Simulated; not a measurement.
# W2C: normal modes, part 2 of 4

The task, for W2C: relax the cell and get the zone-centre phonons.

DFT PBE, scalar-relativistic, plane waves, PAW. The steps go on from the part before.

## 3. The relaxation

Input file input.yaml:

```yaml
crystal:
  lattice:
    - [5.2568539065, 0.0, 0.0]
    - [-2.6284269532, 4.552569027, 0.0]
    - [0.0, 0.0, 4.779412]
  atoms:
    - { symbol: W, position: [0.667974, 0.667974, 0.247896] }
    - { symbol: W, position: [0.332026, 0.332026, 0.752104] }
    - { symbol: W, position: [0.0, 0.332026, 0.247896] }
    - { symbol: W, position: [0.332026, 0.0, 0.247896] }
    - { symbol: W, position: [0.667974, 0.0, 0.752104] }
    - { symbol: W, position: [0.0, 0.667974, 0.752104] }
    - { symbol: C, position: [0.0, 0.0, 0.0] }
    - { symbol: C, position: [0.66666667, 0.33333333, 0.5] }
    - { symbol: C, position: [0.33333333, 0.66666667, 0.5] }
basis:
  ecutwfc: 420
kpoints:
  mp_grid: { grid: [12, 12, 8] }
hamiltonian:
  xc: pbe
scf:
  occupations: { method: gaussian, width: 0.1 }
output:
  forces: true
  stress: true
  eigenvalues: true
relax:
  adjacent_minimum: "off"
  f_tol: 0.005
  max_steps: 80
  cell: { stress_tol: 0.05 }
```

On the command line:

```console
$ dft run input.yaml --threads 2 --pin off --max-ram 5120MiB --backend cpu --events-out ev --progress --plain --runs-dir out
```

The program printed:

```text
Warning: RAYON_NUM_THREADS=2 ignored (pool sized by the plan → 2); use --threads N
Engine: dft, x86_64-unknown-linux-gnu
Pseudopotentials: kind: paw
Pseudopotential: W, paw, valence charge 14, recommended cutoff 420 eV (normal), W.paw
Pseudopotential: C, paw, valence charge 4, recommended cutoff 420 eV (normal), C.paw
Functional definition: PBE
  parameter kappa = 0.804
  parameter beta = 0.06672455060314922
  exchange = pbe_x(kappa = kappa, mu = beta*pi^2/3)
  correlation = pbe_c(beta = beta)
Crystal: 9 atoms, lattice volume = 114.382 Å³
Basis set: ecut = 420 eV, 2241 PW (Γ), exchange–correlation on 72×72×64 points (8 copies of the dense FFT grid, shifted against one another)
Bands: 58, of which v1, the nominal top of the filled ones, is band 48 counted from 1 (47 counted from 0)
Symmetry: 12 space group operations
Space group: P-31m (ITA 162), of the structure as read, at distance tolerance 4.9e-5 Å
k-points: 131 of 1152
Non-local potential: W, projectors of the file, l = 0: 3, l = 1: 2, l = 2: 2, l = 3: 1
Non-local potential: C, projectors of the file, l = 0: 2, l = 1: 2, l = 2: 1
PAW form: soft (Blöchl's): semilocal exchange-correlation on the pseudo side does not see the compensation charge
PAW one-centre angular grid: W, 590 points (default); XC on 64 Gauss nodes
PAW one-centre angular grid: C, 110 points (default); XC on 64 Gauss nodes
Initial density: superposition of atomic densities (neutral atoms: chi_scale 0, normalization atom), corrected by the library's trained network
Initial wavefunctions: pseudopotential atomic-orbital guess
Functional: x = pbe(κ = 0.804, μ = 0.2195149727645171), c = pbe(β = 0.06672455060314922)
SCF iter   1: F=—  HF=-63061.920236 eV  |F-HF|=—  |Δ(HF+E_count)|=         —  Δρ=6.00e-3  dr2=2.12e-2  ethr=1.77e-3  ⟨swp⟩=5.3  Hψ=28418  notcnv=0
preconditioner: auto → Kerker (q_TF=auto, 2.650 Å⁻¹)  [metal: Δε(μ)=0.007 eV  Ē_g=6.945 eV  σ=0.100 eV  W_gap=0.04  n_scr=28 (ndim 8)  ℏωp=24.1 eV  f_vac=0.000  D(μ)=5.60/eV (n_scr^D=58)]
SCF iter   2: F=—  HF=-63061.921076 eV  |F-HF|=—  |Δ(HF+E_count)|=   8.40e-4  Δρ=3.36e-3  dr2=6.14e-3  ethr=2.21e-5  ⟨swp⟩=2.1  Hψ=10950  notcnv=0
SCF iter   3: F=—  HF=-63061.922527 eV  |F-HF|=—  |Δ(HF+E_count)|=   1.45e-3  Δρ=4.43e-4  dr2=1.73e-4  ethr=6.39e-6  ⟨swp⟩=2.0  Hψ=9939  notcnv=0
SCF iter   4: F=—  HF=-63061.922544 eV  |F-HF|=—  |Δ(HF+E_count)|=   1.67e-5  Δρ=7.38e-5  dr2=8.57e-6  ethr=1.80e-7  ⟨swp⟩=2.0  Hψ=10214  notcnv=0
SCF iter   5: F=—  HF=-63061.922507 eV  |F-HF|=—  |Δ(HF+E_count)|=   3.64e-5  Δρ=1.80e-5  dr2=4.33e-7  ethr=8.93e-9  ⟨swp⟩=2.0  Hψ=9698  notcnv=0
SCF iter   6: F=-63061.922507 eV  HF=-63061.922507 eV  |F-HF|=1.96e-9  |Δ(HF+E_count)|=   2.70e-8  Δρ=3.12e-6  dr2=9.99e-9  ethr=1.04e-10  ⟨swp⟩=10.1  Hψ=30585  notcnv=0
SCF 1 converged in 6 iterations: F = -63061.922507 eV  dr2 = 9.99e-9
relax step   1: F+E_penalty+E_count = -63061.92250728 eV  Δ(F+E_penalty+E_count) = +0.000e0 eV  max|allowed force component| = 1.069e-2 eV/Å  Δτ_max = 0.0000 Å  P = -1.999 GPa  Ω = 114.382 Å³  (6 SCF iters, dr2 threshold 1.00e-7 eV, accepted)
Crystal: 9 atoms, lattice volume = 113.074 Å³
Basis set: ecut = 420 eV, 2205 PW (Γ), exchange–correlation on 72×72×64 points (8 copies of the dense FFT grid, shifted against one another)
Initial density: handed on by an earlier stage of this run
Initial wavefunctions: those handed on with the density
iter 1 solved again at ethr=6.89e-6 eV; its pass at ethr=3.10e-3 eV (dr2=6.61e-3 eV) is discarded
SCF iter   1: F=—  HF=-63061.926660 eV  |F-HF|=—  |Δ(HF+E_count)|=         —  Δρ=2.10e-3  dr2=7.17e-3  ethr=6.89e-6  ⟨swp⟩=1.0  Hψ=33176  notcnv=0
preconditioner: auto → Kerker (q_TF=auto, 2.655 Å⁻¹)  [metal: Δε(μ)=0.003 eV  Ē_g=7.012 eV  σ=0.100 eV  W_gap=0.02  n_scr=28 (ndim 8)  ℏωp=24.2 eV  f_vac=0.000  D(μ)=5.57/eV (n_scr^D=58)]
SCF iter   2: F=—  HF=-63061.925265 eV  |F-HF|=—  |Δ(HF+E_count)|=   1.39e-3  Δρ=9.20e-4  dr2=1.60e-3  ethr=6.89e-6  ⟨swp⟩=2.0  Hψ=9452  notcnv=0
SCF iter   3: F=—  HF=-63061.924846 eV  |F-HF|=—  |Δ(HF+E_count)|=   4.19e-4  Δρ=1.87e-4  dr2=9.15e-5  ethr=1.66e-6  ⟨swp⟩=2.0  Hψ=10666  notcnv=0
SCF iter   4: F=—  HF=-63061.924792 eV  |F-HF|=—  |Δ(HF+E_count)|=   5.44e-5  Δρ=3.32e-5  dr2=1.40e-6  ethr=9.53e-8  ⟨swp⟩=2.0  Hψ=10321  notcnv=0
iter 5 did not close the SCF: its close was put off for the readings that it lacked (scf_convergence_deferred on its scf_iter line)
SCF iter   5: F=-63061.924792 eV  HF=-63061.924792 eV  |F-HF|=6.33e-8  |Δ(HF+E_count)|=   1.63e-7  Δρ=8.81e-6  dr2=1.13e-7  ethr=1.46e-9  ⟨swp⟩=2.0  Hψ=10832  notcnv=0
SCF iter   6: F=-63061.924792 eV  HF=-63061.924792 eV  |F-HF|=2.33e-9  |Δ(HF+E_count)|=   1.97e-8  Δρ=1.71e-6  dr2=3.98e-9  ethr=1.18e-10  ⟨swp⟩=2.4  Hψ=24871  notcnv=0
the search or the solves at the SCF's close seem to have found levels that the self-consistency loop had missed (the run counts 1). By its estimate they hold under 1e-12 electrons; where the run keeps them, the occupations were computed again with them
SCF 2 converged in 6 iterations: F = -63061.924792 eV  dr2 = 3.98e-9
relax step   2: F+E_penalty+E_count = -63061.92479182 eV  Δ(F+E_penalty+E_count) = -2.285e-3 eV  max|allowed force component| = 4.578e-2 eV/Å  Δτ_max = 0.0043 Å  P = +1.799 GPa  Ω = 113.074 Å³  energy of the carried Pulay correction = +1.700e-3 eV  (6 SCF iters, dr2 threshold 9.00e-7 eV, accepted)
Crystal: 9 atoms, lattice volume = 113.704 Å³
iter 1 solved again at ethr=2.21e-6 eV; its pass at ethr=3.10e-3 eV (dr2=2.12e-3 eV) is discarded
SCF iter   1: F=—  HF=-63061.928435 eV  |F-HF|=—  |Δ(HF+E_count)|=         —  Δρ=1.02e-3  dr2=1.95e-3  ethr=2.21e-6  ⟨swp⟩=2.0  Hψ=33175  notcnv=0
preconditioner: auto → Kerker (q_TF=auto, 2.652 Å⁻¹)  [metal: Δε(μ)=0.002 eV  Ē_g=6.965 eV  σ=0.100 eV  W_gap=0.01  n_scr=28 (ndim 8)  ℏωp=24.1 eV  f_vac=0.000  D(μ)=5.60/eV (n_scr^D=58)]
SCF iter   2: F=—  HF=-63061.928079 eV  |F-HF|=—  |Δ(HF+E_count)|=   3.57e-4  Δρ=4.87e-4  dr2=5.47e-4  ethr=2.04e-6  ⟨swp⟩=2.0  Hψ=9217  notcnv=0
SCF iter   3: F=—  HF=-63061.927905 eV  |F-HF|=—  |Δ(HF+E_count)|=   1.73e-4  Δρ=1.11e-4  dr2=4.46e-5  ethr=5.69e-7  ⟨swp⟩=2.0  Hψ=10680  notcnv=0
iter 4 did not close the SCF: its close was put off for the readings that it lacked (scf_convergence_deferred on its scf_iter line)
SCF iter   4: F=-63061.927893 eV  HF=-63061.927893 eV  |F-HF|=3.19e-7  |Δ(HF+E_count)|=   1.22e-5  Δρ=2.34e-5  dr2=6.21e-7  ethr=4.65e-8  ⟨swp⟩=2.0  Hψ=10460  notcnv=0
iter 5 did not close the SCF: its close was put off for the readings that it lacked (scf_convergence_deferred on its scf_iter line)
SCF iter   5: F=-63061.927893 eV  HF=-63061.927893 eV  |F-HF|=2.20e-8  |Δ(HF+E_count)|=   9.88e-8  Δρ=5.94e-6  dr2=5.15e-8  ethr=6.46e-10  ⟨swp⟩=2.0  Hψ=10920  notcnv=0
SCF iter   6: F=-63061.927893 eV  HF=-63061.927893 eV  |F-HF|=4.15e-10  |Δ(HF+E_count)|=   7.79e-9  Δρ=9.76e-7  dr2=1.18e-9  ethr=5.37e-11  ⟨swp⟩=2.0  Hψ=20294  notcnv=0
SCF 3 converged in 6 iterations: F = -63061.927893 eV  dr2 = 1.18e-9
relax step   3: F+E_penalty+E_count = -63061.92789288 eV  Δ(F+E_penalty+E_count) = -3.101e-3 eV  max|allowed force component| = 6.283e-3 eV/Å  Δτ_max = 0.0035 Å  P = -0.042 GPa  Ω = 113.704 Å³  energy of the carried Pulay correction = +8.780e-4 eV  (6 SCF iters, dr2 threshold 9.00e-7 eV, accepted)
Crystal: 9 atoms, lattice volume = 113.697 Å³
iter 1 solved again at ethr=1.17e-7 eV; its pass at ethr=3.10e-3 eV (dr2=1.12e-4 eV) is discarded
SCF iter   1: F=—  HF=-63061.927943 eV  |F-HF|=—  |Δ(HF+E_count)|=         —  Δρ=1.93e-4  dr2=9.46e-5  ethr=1.17e-7  ⟨swp⟩=2.0  Hψ=28264  notcnv=0
preconditioner: auto → Kerker (q_TF=auto, 2.652 Å⁻¹)  [metal: Δε(μ)=0.004 eV  Ē_g=6.969 eV  σ=0.100 eV  W_gap=0.02  n_scr=28 (ndim 8)  ℏωp=24.1 eV  f_vac=0.000  D(μ)=5.59/eV (n_scr^D=58)]
SCF iter   2: F=—  HF=-63061.927899 eV  |F-HF|=—  |Δ(HF+E_count)|=   4.43e-5  Δρ=1.05e-4  dr2=3.40e-5  ethr=9.86e-8  ⟨swp⟩=2.0  Hψ=8228  notcnv=0
SCF iter   3: F=—  HF=-63061.927889 eV  |F-HF|=—  |Δ(HF+E_count)|=   1.04e-5  Δρ=2.17e-5  dr2=1.82e-6  ethr=3.54e-8  ⟨swp⟩=2.0  Hψ=10407  notcnv=0
SCF iter   4: F=—  HF=-63061.927888 eV  |F-HF|=—  |Δ(HF+E_count)|=   4.79e-7  Δρ=5.35e-6  dr2=2.62e-8  ethr=1.89e-9  ⟨swp⟩=2.0  Hψ=10362  notcnv=0
iter 5 did not close the SCF: its close was put off for the readings that it lacked (scf_convergence_deferred on its scf_iter line)
SCF iter   5: F=-63061.927888 eV  HF=-63061.927888 eV  |F-HF|=7.86e-10  |Δ(HF+E_count)|=  4.22e-10  Δρ=1.16e-6  dr2=1.88e-9  ethr=2.73e-11  ⟨swp⟩=2.0  Hψ=10921  notcnv=0
SCF iter   6: F=-63061.927888 eV  HF=-63061.927888 eV  |F-HF|=0.00e0  |Δ(HF+E_count)|=  2.69e-10  Δρ=1.95e-7  dr2=2.82e-11  ethr=1.96e-12  ⟨swp⟩=2.2  Hψ=24350  notcnv=0
SCF 4 converged in 6 iterations: F = -63061.927888 eV  dr2 = 2.82e-11
relax step   4: F+E_penalty+E_count = -63061.92788808 eV  Δ(F+E_penalty+E_count) = +4.800e-6 eV  max|allowed force component| = 1.379e-2 eV/Å  Δτ_max = 0.0011 Å  P = -0.008 GPa  Ω = 113.697 Å³  energy of the carried Pulay correction = +8.878e-4 eV  (6 SCF iters, dr2 threshold 1.07e-8 eV, rejected (line search))
Crystal: 9 atoms, lattice volume = 113.694 Å³
iter 1 solved again at ethr=4.30e-8 eV; its pass at ethr=3.10e-3 eV (dr2=4.13e-5 eV) is discarded
SCF iter   1: F=—  HF=-63061.927959 eV  |F-HF|=—  |Δ(HF+E_count)|=         —  Δρ=1.18e-4  dr2=3.31e-5  ethr=4.30e-8  ⟨swp⟩=2.0  Hψ=27447  notcnv=0
preconditioner: auto → Kerker (q_TF=auto, 2.652 Å⁻¹)  [metal: Δε(μ)=0.001 eV  Ē_g=6.969 eV  σ=0.100 eV  W_gap=0.01  n_scr=28 (ndim 8)  ℏωp=24.1 eV  f_vac=0.000  D(μ)=5.60/eV (n_scr^D=58)]
SCF iter   2: F=—  HF=-63061.927923 eV  |F-HF|=—  |Δ(HF+E_count)|=   3.55e-5  Δρ=6.05e-5  dr2=1.08e-5  ethr=3.45e-8  ⟨swp⟩=2.0  Hψ=8692  notcnv=0
SCF iter   3: F=—  HF=-63061.927919 eV  |F-HF|=—  |Δ(HF+E_count)|=   4.64e-6  Δρ=1.27e-5  dr2=5.40e-7  ethr=1.12e-8  ⟨swp⟩=2.0  Hψ=10505  notcnv=0
SCF iter   4: F=—  HF=-63061.927919 eV  |F-HF|=—  |Δ(HF+E_count)|=   6.66e-7  Δρ=2.36e-6  dr2=5.32e-9  ethr=5.62e-10  ⟨swp⟩=2.0  Hψ=10421  notcnv=0
SCF iter   5: F=—  HF=-63061.927919 eV  |F-HF|=—  |Δ(HF+E_count)|=  1.24e-10  Δρ=5.05e-7  dr2=3.07e-10  ethr=5.54e-12  ⟨swp⟩=2.0  Hψ=11240  notcnv=0
SCF iter   6: F=-63061.927919 eV  HF=-63061.927919 eV  |F-HF|=0.00e0  |Δ(HF+E_count)|=  2.18e-11  Δρ=9.08e-8  dr2=6.36e-12  ethr=1.00e-12  ⟨swp⟩=5.0  Hψ=26220  notcnv=0
SCF 5 converged in 6 iterations: F = -63061.927919 eV  dr2 = 6.36e-12
relax step   5: F+E_penalty+E_count = -63061.92791918 eV  Δ(F+E_penalty+E_count) = -2.629e-5 eV  max|allowed force component| = 7.136e-4 eV/Å  Δτ_max = 0.0005 Å  P = -0.003 GPa  Ω = 113.694 Å³  energy of the carried Pulay correction = +8.916e-4 eV  (6 SCF iters, accepted)
Initial wavefunctions: pseudopotential atomic-orbital guess (no wavefunctions were taken with the density)
iter 1 solved again at ethr=5.21e-9 eV; its pass at ethr=3.10e-3 eV (dr2=5.00e-6 eV) is discarded
SCF iter   1: F=—  HF=-63061.927049 eV  |F-HF|=—  |Δ(HF+E_count)|=         —  Δρ=2.61e-5  dr2=1.27e-7  ethr=5.21e-9  ⟨swp⟩=4.0  Hψ=53412  notcnv=0
SCF iter   2: F=—  HF=-63061.927018 eV  |F-HF|=—  |Δ(HF+E_count)|=   3.16e-5  Δρ=1.40e-5  dr2=3.18e-8  ethr=1.32e-10  ⟨swp⟩=2.0  Hψ=10694  notcnv=0
SCF iter   3: F=—  HF=-63061.927018 eV  |F-HF|=—  |Δ(HF+E_count)|=   3.43e-8  Δρ=1.06e-6  dr2=3.29e-10  ethr=3.31e-11  ⟨swp⟩=2.7  Hψ=13946  notcnv=0
iter 4 did not close the SCF: its close was put off for the readings that it lacked (scf_convergence_deferred on its scf_iter line)
SCF iter   4: F=-63061.927018 eV  HF=-63061.927018 eV  |F-HF|=2.18e-11  |Δ(HF+E_count)|=  2.18e-10  Δρ=1.04e-7  dr2=7.19e-12  ethr=1.00e-12  ⟨swp⟩=2.1  Hψ=9490  notcnv=0
iter 5 did not close the SCF: its close was put off for the readings that it lacked (scf_convergence_deferred on its scf_iter line)
SCF iter   5: F=-63061.927018 eV  HF=-63061.927018 eV  |F-HF|=1.46e-11  |Δ(HF+E_count)|=  2.18e-11  Δρ=2.62e-8  dr2=9.12e-13  ethr=1.00e-12  ⟨swp⟩=1.0  Hψ=7598  notcnv=0
iter 6 did not close the SCF: its close was put off for the readings that it lacked (scf_convergence_deferred on its scf_iter line)
SCF iter   6: F=-63061.927018 eV  HF=-63061.927018 eV  |F-HF|=2.18e-11  |Δ(HF+E_count)|=  2.18e-11  Δρ=1.28e-8  dr2=1.99e-13  ethr=1.00e-12  ⟨swp⟩=1.0  Hψ=7598  notcnv=0
iter 7 did not close the SCF: its close was put off for the readings that it lacked (scf_convergence_deferred on its scf_iter line)
SCF iter   7: F=-63061.927018 eV  HF=-63061.927018 eV  |F-HF|=1.46e-11  |Δ(HF+E_count)|=  7.28e-12  Δρ=6.32e-9  dr2=6.65e-14  ethr=1.00e-12  ⟨swp⟩=1.0  Hψ=7598  notcnv=0
SCF iter   8: F=-63061.927018 eV  HF=-63061.927018 eV  |F-HF|=7.28e-12  |Δ(HF+E_count)|=  7.28e-12  Δρ=7.82e-10  dr2=6.90e-16  ethr=1.00e-12  ⟨swp⟩=2.0  Hψ=16720  notcnv=0
SCF 6 converged in 8 iterations: F = -63061.927018 eV  dr2 = 6.90e-16
relax step   6: F+E_penalty+E_count = -63061.92701756 eV  Δ(F+E_penalty+E_count) = +9.016e-4 eV  max|allowed force component| = 7.009e-4 eV/Å  Δτ_max = 0.0000 Å  P = -0.010 GPa  Ω = 113.694 Å³  stress off target by 1.11e-2 GPa  SCF on the basis re-selected at this cell (its energy is not comparable with the rows above)  (8 SCF iters)
basis re-selected at this cell: Δ(F+E_penalty+E_count) = +9.016e-4 eV, ΔP = -0.008 GPa vs the last step (what re-selecting the basis moved, of the pressure what is left beyond the Pulay correction that the steps carried, after the strain that the cell walked since its last selection, with what the two solves' SCF thresholds leave and, on support functions, any second-order correction that the steps lacked; it is no measure of the basis error at this ecutwfc). This SCF's stress stands 1.11e-2 GPa from its target on what of the cell is left free (relax.cell.stress_tol is 5.00e-2 GPa) and its largest allowed force component is 7.01e-4 eV/Å (relax.f_tol is 5.00e-3 eV/Å): within both
SCF converged after 8 iterations
Free energy (F): -63061.927018 eV
Harris-Foulkes:  -63061.927018 eV  (|F-HF|=7.28e-12)
Internal energy: -63061.899037 eV  (E = F + TS)
E sigma→0 (E₀):  -63061.913027 eV
Entropy (-TS):   -0.027981 eV (-3.109 meV/atom)
Fermi energy:    21.280394 eV
--- Per-component energies (eV) ---
  E_band       = -501.707587
  E_kinetic    = 2977.816247
  E_local      = -4040.767195  (includes V_loc(G=0)·N_el)
  E_nonlocal   = 80.016764
  E_hartree    = 1433.596345
  E_xc         = -1749.433701
  E_vxc        = -1616.305472  (∫ρ·V_xc dr)
  E_paw        = -51671.889008  (= ΣΔE_a)
  E_vpaw       = -769.660273  (= ΣTr[D̂ρ^β])
  E_aug_tail   = -0.000349  (compensation charges beyond the density's cutoff)
  E_ewald      = -10091.238141
  E_smearing   = -0.027981  (= −TS)
  E_closure    = -0.000000  (closes the sum)
  Σ components = -63061.927018   (vs F -63061.927018, Δ=0.00e0)
--- Forces (eV/Å), atoms counted from 1 ---
  atom   1  W     -0.00007513    -0.00013012     0.00070085
  atom   2  W      0.00007513     0.00013012    -0.00070085
  atom   3  W     -0.00007513     0.00013012     0.00070085
  atom   4  W      0.00015025    -0.00000000     0.00070085
  atom   5  W     -0.00015025     0.00000000    -0.00070085
  atom   6  W      0.00007513    -0.00013012    -0.00070085
  atom   7  C      0.00000000     0.00000000     0.00000000
  atom   8  C     -0.00000000     0.00000000     0.00000000
  atom   9  C      0.00000000    -0.00000000    -0.00000000
  max |Σ_I F_I| component: 1.04e-17 eV/Å
--- Stress (GPa, compression-positive) ---
       -0.011132      -0.000000       0.000000
       -0.000000      -0.011132       0.000000
        0.000000       0.000000      -0.008548
  P = ⅓ Tr σ = -0.0103 GPa (-0.103 kbar)
--- Band table (eV; the first three rows and the last of 131) ---
  k-point 0: bands = ["-53.2804", "-53.2120", "-53.2089", "-53.2089", "-53.2074", "-53.2074", "-18.1499", "-17.8240", "-17.7168", "-17.7168", "-17.7005", "-17.7005", "-17.6484", "-17.5726", "-17.5381", "-17.4951", "-17.4951", "-17.4745", "-17.4745", "-17.2507", "-17.2507", "-17.1579", "-17.1579", "-17.0867", "6.4923", "8.8947", "9.6370", "12.8880", "14.5466", "14.5466", "14.8564", "14.8564", "15.2667", "15.5192", "15.5192", "16.0701", "16.3601", "17.3556", "17.8493", "17.8493", "18.9684", "18.9684", "19.2846", "19.6807", "20.1089", "20.1089", "20.1314", "20.1314", "20.6820", "20.6820", "21.5493", "22.6617", "22.6617", "23.4946", "23.6412", "23.6412", "23.7911", "23.7911"]
  k-point 1: bands = ["-53.2778", "-53.2146", "-53.2089", "-53.2089", "-53.2074", "-53.2074", "-18.1235", "-17.8135", "-17.8031", "-17.8031", "-17.6349", "-17.6349", "-17.6340", "-17.5886", "-17.5491", "-17.5381", "-17.5381", "-17.4188", "-17.4188", "-17.2420", "-17.2420", "-17.1562", "-17.1562", "-17.1158", "6.6002", "8.9077", "9.5027", "12.9700", "14.0549", "14.0549", "15.1927", "15.2909", "15.2909", "15.5491", "15.5491", "16.0146", "16.5142", "17.4757", "17.9584", "17.9584", "18.8754", "18.8754", "19.1623", "19.6061", "19.6734", "19.6734", "20.5593", "20.5593", "20.9605", "20.9605", "21.4159", "22.6333", "22.6333", "23.0400", "23.6184", "23.6184", "23.7769", "23.7769"]
  k-point 2: bands = ["-53.2705", "-53.2220", "-53.2090", "-53.2090", "-53.2073", "-53.2073", "-18.0493", "-17.8845", "-17.8845", "-17.7835", "-17.6581", "-17.6581", "-17.6386", "-17.5888", "-17.5805", "-17.5008", "-17.5008", "-17.3713", "-17.3713", "-17.2257", "-17.2257", "-17.1958", "-17.1469", "-17.1469", "6.9087", "8.9393", "9.1353", "13.1812", "13.5581", "13.5581", "15.0068", "15.2197", "15.2197", "15.8981", "16.0759", "16.0759", "16.9445", "17.7786", "18.1979", "18.1979", "18.6955", "18.6955", "18.9118", "19.3071", "19.3071", "19.4175", "20.8675", "21.1005", "21.1005", "21.4901", "21.4901", "22.2007", "22.5853", "22.5853", "23.3837", "23.3837", "23.7734", "23.7734"]
  k-point 130: bands = ["-53.2406", "-53.2384", "-53.2384", "-53.2026", "-53.2026", "-53.2026", "-18.0217", "-17.8268", "-17.8268", "-17.7481", "-17.7481", "-17.6948", "-17.6948", "-17.6165", "-17.4864", "-17.4761", "-17.3981", "-17.3981", "-17.3506", "-17.3506", "-17.2976", "-17.2562", "-17.1127", "-17.1127", "8.1720", "8.4287", "8.4287", "13.0892", "13.0892", "13.6121", "15.2497", "15.2497", "15.3989", "15.9589", "16.2393", "16.2393", "16.8107", "16.8107", "17.3267", "17.4147", "18.0019", "18.0019", "18.8427", "18.8427", "18.8858", "21.5157", "21.5157", "21.9218", "21.9503", "22.2386", "22.2386", "22.5807", "22.5807", "22.9011", "23.8867", "23.8867", "23.9545", "23.9876"]
--- Relaxed structure (5 steps of the walk, 4 accepted, 1 SCFs on fresh bases) ---
  F+E_penalty+E_count = -63061.92701756 eV   max|allowed force component| = 7.009e-4 eV/Å   (the final SCF, on the basis selected at the relaxed cell)
  cell:  # Å, volume = 113.6939 Å³
    - [5.242689808578512, -2.8789678675081116e-11, -3.557346873870439e-30]
    - [-2.621344904264323, 4.540302558405162, -5.611530408117147e-19]
    - [-6.469441923479685e-30, -5.891138742083308e-19, 4.776370877502579]
  atoms:
    - { symbol: W, position: [0.6680229802958555, 0.6680229802958556, 0.24777645346691765] }
    - { symbol: W, position: [0.3319770197041444, 0.3319770197041444, 0.7522235465330824] }
    - { symbol: W, position: [1.607475983854038e-20, 0.33197701970414434, 0.24777645346691765] }
    - { symbol: W, position: [0.33197701970414434, 9.526098419500626e-21, 0.24777645346691765] }
    - { symbol: W, position: [0.6680229802958555, 6.350684522273631e-21, 0.7522235465330824] }
    - { symbol: W, position: [4.880129926078253e-20, 0.6680229802958556, 0.7522235465330824] }
    - { symbol: C, position: [2.4020835908981815e-20, 7.938390873894782e-21, -2.016430607847897e-20] }
    - { symbol: C, position: [0.6666666666666666, 0.3333333333333333, 0.5] }
    - { symbol: C, position: [0.33333333333333326, 0.6666666666666666, 0.5] }
```

Run time: 7.3 min. Hardware: 2 threads of Intel Xeon at 2.50GHz (Skylake/Cascade Lake), shared host; peak memory 0.88 GiB.

The steps of the relaxation:

```
step  E - E(step 1) (eV/cell)  largest force component (eV/Å)  pressure (GPa)  volume (Å³)
   1                   0.0000                          0.0107           -2.00       114.38
   2                  -0.0023                          0.0458            1.80       113.07
   3                  -0.0054                          0.0063           -0.04       113.70
   4                  -0.0054                          0.0138           -0.01       113.70
   5                  -0.0054                          0.0007            0.00       113.69
   6                  -0.0045                          0.0007           -0.01       113.69
```

Step 1 is the start. Step 6 repeats the geometry before it on a plane-wave basis chosen anew for that cell, so its energy need not be comparable with the rows above. Step 4 was tried and not accepted.

|  | before | after | change |
| --- | --- | --- | --- |
| a (Å) | 5.257 | 5.243 | -0.3 % |
| b (Å) | 5.257 | 5.243 | -0.3 % |
| c (Å) | 4.779 | 4.776 | -0.1 % |
| volume (Å³/atom) | 12.71 | 12.63 | -0.6 % |
| shortest distance (Å) | 2.110 | 2.105 | -0.2 % |
| space group (0.01 Å) | P-31m | P-31m | same |

Forces and stress were held to the start's 12 operations: a distortion of lower symmetry was not tested.

(Continued in part 3 of 4.)
